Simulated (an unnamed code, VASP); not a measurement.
Two plane-wave programs on CuO (Tenorite)

INCAR

```
SYSTEM = CuO
PREC     = Accurate       ! precision mode
ENCUT    = 520            ! plane-wave cutoff, eV
EDIFF    = 1E-7           ! SCF threshold, eV
ISMEAR   = -1             ! smearing method
SIGMA    = 0.05           ! smearing width, eV
LREAL    = .FALSE.        ! projectors in reciprocal space
LASPH    = .TRUE.         ! aspherical terms in the spheres
NELM     = 100            ! most SCF steps
ALGO     = Normal         ! electronic algorithm
ISIF     = 2              ! what is computed and relaxed
LWAVE    = .FALSE.        ! write WAVECAR
LCHARG   = .FALSE.        ! write CHGCAR
GGA      = PS             ! functional
NBANDS   = 25             ! bands
```

KPOINTS

```
Automatic mesh
0
G
  8 8 5
  0 0 0
```

POSCAR

```
CuO
1.0
    2.4384360000     -1.7819360000      0.0000000000
    2.4384360000      1.7819360000      0.0000000000
   -0.8949765294      0.0000000000      5.0594363927
Cu O
2 2
Direct
    0.4968000000      0.0032000000      0.5000000000
    0.0032000000      0.4968000000      0.0000000000
    0.4056000000      0.5714000000      0.7537000000
    0.5714000000      0.4056000000      0.2537000000
```

input.yaml

```yaml
crystal:
  lattice:
    - [2.438436, -1.781936, 0.0]
    - [2.438436, 1.781936, 0.0]
    - [-0.8949765294, 0.0, 5.0594363927]
  atoms:
    - { symbol: Cu, position: [0.4968, 0.0032, 0.5] }
    - { symbol: Cu, position: [0.0032, 0.4968, 0.0] }
    - { symbol: O, position: [0.4056, 0.5714, 0.7537] }
    - { symbol: O, position: [0.5714, 0.4056, 0.2537] }
hamiltonian:
  xc: pbesol
  pseudopotentials: { kind: paw }
kpoints:
  mp_grid: { grid: [8, 8, 5] }
  band_path:
    path:
      - [[0.0, 0.0, 0.0], [-0.5, -0.5, 0.0], [-0.5269819044, -0.5269819044, 0.3263886797], [-0.5, -0.5, 0.5], [-0.63508033, -0.36491967, 0.5]]
      - [[-0.36491967, 0.36491967, 0.5], [0.0, 0.0, 0.5], [-0.4730180956, -0.4730180956, 0.6736113203]]
      - [[-0.5, -0.5, 0.0], [-0.6123162443, -0.3876837557, 0.0]]
      - [[-0.3876837557, 0.3876837557, 0.0], [0.0, 0.0, 0.0], [-0.5, 0.0, 0.0]]
      - [[-0.5, 0.0, 0.5], [0.0, 0.0, 0.0]]
    npoints: 14
scf:
  occupations: { method: fermi_dirac, width: 0.05 }
  n_extra_bands: 10
output:
  forces: true
  stress: true
  eigenvalues: true
  fatbands: false
```

Alike in both runs: functional PBEsol; k mesh 8 × 8 × 5; occupations fermi-dirac, width 0.05 eV; no spin polarisation.

|  | VASP | unnamed code |
| --- | --- | --- |
| version | VASP 6.6.1 | unnamed code |
| potentials or method | VASP PAW PBE potentials, release 64 (Cu, O) | unnamed-code PAW |
| plane-wave cutoff (eV) | 520 | 420 |
| valence electrons in the cell | 34 | 50 |
| task | single point | band structure |

|  | VASP | unnamed code | unnamed code less VASP |
| --- | --- | --- | --- |
| gap on the k mesh at the Fermi level (eV) | none | none | - |
| pressure (GPa) | -12.5 | -13.0 | -0.49 |
| largest component of the traceless stress (GPa) | 3.24 | 3.53 | +0.285 |
| rms of the force components (eV/Å) | 0.373 | 0.371 | -0.0012 |

Atom by atom the forces differ by 0.018 eV/Å (rms over components). A gap of «none» marks a metal or a gap that the smearing closes. The two sets of potentials don't hold the same shells in valence.

Caveats: the run has no spin polarisation; semilocal functionals often make such compounds metallic where correlation or magnetic order opens a gap, which also shifts bond lengths; the PAW data sets were made with another functional, which shifts forces and pressure a little (VASP); the pressure holds a Pulay correction of +0.7 GPa for the finite cutoff (unnamed code); the PAW data sets come from PBE, with cores solved anew for the run's functional, which leaves a small shift of forces and pressure (unnamed code).

Cost of the runs:

|  | VASP | unnamed code |
| --- | --- | --- |
| wall time | not given | 15 s |
| run on | 1 core | 2 threads |
| processor | Intel Xeon Platinum 8375C (Ice Lake) | Arm Neoverse V1 |
| launch command | `mpirun -np 1 vasp_std > vasp.out` | `dft run input.yaml --threads 2 --pin off --max-ram 5632MiB --backend cpu --events-out ev --progress --plain --runs-dir out` |

Each run was timed once on a shared host, so it is rough. A time includes anything else that the run computed. The unnamed code was a development build. These times show the scale of the cost.
